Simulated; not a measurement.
Input and command of a calculation (plane waves; scalar-relativistic PAW potentials unless the input names others):

```yaml
crystal:
  lattice:
    - [0.0, 2.0914603691, 2.1900108577]
    - [2.1900108577, 0.0, 2.1900108577]
    - [2.1900108577, 2.0914603691, 0.0]
  atoms:
    - { symbol: W, position: [0.0, 0.0, 0.0] }
    - { symbol: C, position: [0.5, 0.5, 0.5] }
basis:
  ecutwfc: 420
kpoints:
  mp_grid: { grid: [24, 24, 24] }
hamiltonian:
  xc: pbe
scf:
  max_iter: 60
output:
  forces: true
  eigenvalues: true
  stress: true
```

```bash
dft run input.yaml --threads 1 --pin off --max-ram 2560MiB --backend cpu --events-out ev --progress --plain --runs-dir out
```

Q: What is wrong with this input?

A: The program refuses it, because of no occupation method (scf.occupations: {"method": "gaussian", "width": 0.15} → not typed). With the sound run's settings it is accepted.

Abridged log:
```
Error: YAML parse error: `scf.occupations.method` is required: fixed only where the cell keeps a band gap throughout the run, explicit beside scf.occupations.values (under evaluate: without them), else a smearing such as fermi_dirac (scf.occupations.width is optional; its entry in the input reference gives the default)
```